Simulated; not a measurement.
LiScS$_{2}$: the gap against volume

LiScS$_{2}$, R-3m, a = 3.694 Å, c = 18.262 Å. The structure is a Materials Project entry; whether it is the stable form wasn't checked. The program: PBE, PAW, 420 eV, Γ-centred 9×9×9 mesh on 4 atoms, Gaussian smearing 0.02 eV; no spin polarisation. Shape and atoms are relaxed at each volume; x = ln(V/V0) with V0 = 17.987 Å³/atom. The gap is read at the mesh points alone.

```tsv
x	gap y (eV)
-0.1278	1.125
-0.0943	1.267
-0.0619	1.394
-0.0305	1.468
0.0000	1.530
0.0296	1.584
0.0583	1.637
0.0953	?
```

Question: Fit a straight line to the other rows, give the volume deformation potential of the gap and its pressure coefficient, and predict the missing gap. B0 = 54.1 GPa.

Answer: Means x = -0.03237, y = 1.4293; Σ(Δx)² = 0.02693, ΣΔxΔy = 0.07188; the slope is their ratio. y = 1.5157 + 2.6696 x. The slope is the deformation potential a = dE_g/d ln V = 2.67 eV, and dE_g/dP = −a/B0 = -49.3 meV/GPa. These are means over the range: the known rows next to V0 give a = 1.9 eV and -36 meV/GPa, nearer the values at zero pressure. With a term in x² added, the coefficient of x becomes 2.040, 24 % less, which shows how far this figure hangs on the form. At x = 0.0953 the fit asked for gives 1.770 eV. The run gave 1.696 eV, so the fit is 0.074 eV too high, 13 % of the span of the series, against an rms of 0.032 eV on the fitted rows. The row lies outside the fitted range. With a term in x² added, a fit to the same known rows predicts 1.651 eV, a smaller miss on the other side. Also, the valence top alone changes its slope among the fitted rows, as when another band takes over that edge, which can bend the series.

An odd mesh misses points on the zone edge, so a gap read on it can be too wide. Semilocal functionals give gaps under the measured ones; changes of the gap mostly carry over better.

Wall time of the runs with 4 atoms in the input, where recorded: PBE fixed-volume relaxation (7 runs), 14 to 18 s each; PBE cell relaxation, 21 s. They ran on one thread of Intel Xeon 6975P-C (Granite Rapids). Launch command: `dft run input.yaml --threads 1 --pin off --max-ram 2560MiB --backend cpu --events-out ev --progress --plain --runs-dir out`. The times give a sense of scale, and aren't a controlled comparison. The hosts were shared, so the times are rough. The program was a development build.
